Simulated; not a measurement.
# What moves the pressure of InAs?

```
CELL_PARAMETERS angstrom
0.00000 3.02400 3.02400
3.02400 0.00000 3.02400
3.02400 3.02400 0.00000
ATOMIC_POSITIONS crystal
In 0.00000 0.00000 0.00000
As 0.75000 0.75000 0.75000
```

Atoms are numbered in the order listed.

The cell is COD entry 1537448, as deposited and not checked against the literature; nothing was relaxed. It is an old determination, and later ones may differ.

Level of theory: DFT, PBE, all-electron LAPW, scalar-relativistic.

Numerical set-up: a Γ-centred 10×10×10 k mesh, Fermi–Dirac smearing of 0.08 eV, basis error target 0.25 meV/atom, no spin polarisation.

Spin–orbit coupling is off unless a change turns it on.

In this reference run the pressure is 3.9 GPa (positive in compression). Each change below is made alone, on the same k mesh, with fractional coordinates held unless an atom is moved; x, y and z are the Cartesian axes.

Problem. Order the changes by the shift of the pressure, most negative first.
A. xy engineering shear strain of +4 %
B. functional lda
C. no relativity
D. functional pbesol
E. functional r2scan
F. volume scaled by 0.97

Solution. B (-4.5 GPa), D (-2.7 GPa), E (-2.0 GPa), A (+0.2 GPa), C (+1.2 GPa), F (+2.2 GPa).

Timing: 7 timed runs behind this (inputs of 2 atoms) needed 21 s to 2.5 min of wall time each (median 29 s), on one thread of Arm Neoverse V1 or Intel Xeon 6975P-C (Granite Rapids). Launch command: `dft run input.yaml --threads 1 --pin off --max-ram 2048MiB --backend cpu --events-out ev --progress --plain --runs-dir out`. The hosts were shared with other jobs. The program was a development build.
